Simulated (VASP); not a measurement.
The system is TiTeSe.

```
Te Se Ti
1.0
     3.68513    0.00000    0.00000
    -1.84256    3.19141    0.00000
     0.00000    0.00000    6.63475
Te Se Ti
1 1 1
Direct
  0.66667 0.33333 0.25167
  0.33333 0.66667 0.76962
  0.00000 0.00000 0.97872
```

The cell comes from a database or a generator and needn't be the stable form of this composition.

| Item | Value |
| --- | --- |
| Program | VASP 6.6.1 |
| Task | single point |
| Functional | PBEsol |
| Potentials or basis | VASP PAW PBE potentials, release 64 (Te, Se, Ti_sv) |
| Cutoff | 520 eV |
| k mesh | 8 × 8 × 4 |
| Occupations | fermi-dirac, width 0.05 eV |
| Spin | no spin polarisation |

On this cell: pressure -2.6 GPa; largest force 0.097 eV/Å; band gap on the k mesh none (metal or under the smearing width).

The same run follows on a disturbed copy (atoms moved at random, drawn with an rms of 0.05 Å):

```
CELL_PARAMETERS angstrom
3.68513 0.00000 0.00000
-1.84256 3.19141 0.00000
0.00000 0.00000 6.63475
ATOMIC_POSITIONS crystal
Te 0.67462 0.33907 0.24812
Se 0.32357 0.64340 0.76256
Ti 0.01716 0.99955 0.98242
```

Task: What changes?

Result: The energy (extrapolated to zero smearing) moves by +14.8 meV/atom; pressure -2.8 GPa; largest force 0.772 eV/Å; band gap on the k mesh none (metal or under the smearing width).

Forces on the atoms (eV/Å):
```
Te   0.062 -0.153  0.305
Se   0.111  0.282  0.436
Ti  -0.173 -0.128 -0.741
```

Stress tensor (GPa, compression positive):
```
-3.84 -0.01 -0.09
-0.01 -3.07 -1.34
-0.09 -1.34 -1.47
```

Caveats: the PAW data sets were made with another functional, which shifts forces and pressure a little; this functional lacks dispersion, which binds the layers, so the pressure and a relaxed spacing across them are unreliable (some runs).

Time and hardware: of two timed runs behind this (PBEsol single point; inputs of 3 atoms), the shorter took 49 s of wall time and the longer 4.3 min, on one MPI rank of Intel Xeon Platinum 8488C (Sapphire Rapids). Launch command: `mpirun -np 1 vasp_std > vasp.out`. The hosts were shared with other jobs.
